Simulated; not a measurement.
Computed properties of YbGe2Pd2

```
CELL_PARAMETERS angstrom
-2.14205 2.14205 5.00050
2.14205 -2.14205 5.00050
2.14205 2.14205 -5.00050
ATOMIC_POSITIONS crystal
Yb 0.00000 0.00000 0.00000
Ge 0.37500 0.37500 0.00000
Ge 0.62500 0.62500 0.00000
Pd 0.75000 0.25000 0.50000
Pd 0.25000 0.75000 0.50000
```

Atoms are numbered in the order listed.

The cell is COD entry 1540945, as deposited and not checked against the literature; nothing was relaxed. Its inner coordinates are ideal values, not refined ones.

Spin polarisation is left out, and whether a magnetic state lies lower isn't shown here. Semilocal functionals without U also describe localised f shells poorly.

No spin–orbit coupling, which matters for the heavy atoms here.

All numbers are computed: DFT, PBE, all-electron LAPW, scalar-relativistic; DFT, PBE, PAW with the program's default frozen-core files, scalar-relativistic.

For LAPW: a Γ-centred 7×7×9 k mesh, Fermi–Dirac smearing of 0.03 eV, basis error target 1 meV/atom, no spin polarisation; this mesh doesn't keep the crystal's whole symmetry, which leaves small spurious terms. PAW takes a cutoff of 420 eV at this cell. The runs share mesh, smearing and spin set-up. Values come from LAPW unless marked.

```json
{
  "Pressure at this cell": "3.96 GPa",
  "Band gap": "none at this level of theory (metallic, semimetallic, or a small gap that the functional closes)",
  "Stress xx, yy, zz (compression positive)": "4.13, 4.13, 3.62 GPa",
  "Largest force": "0.01004 Ha/bohr on Ge2",
  "Density of states at the Fermi level (0.2 eV bin)": "4.37 states/eV per cell",
  "Löwdin charges (with 0.30 e of the cell spilling out of the atomic basis, so their sizes and signs hang on that basis)": "Yb1 -0.19, Ge2 -0.51, Pd4 0.75 e",
  "Bader charges (from the PAW run)": "Yb1 +1.45, Ge2 -0.10, Pd4 -0.63 e",
  "Volume per atom": "18.36 Å³"
}
```

Timing: of two timed runs behind this (inputs of 5 atoms), the shorter took 47 s of wall time and the longer 4.5 min, on 2 threads (processor not recorded). The program was a development build.
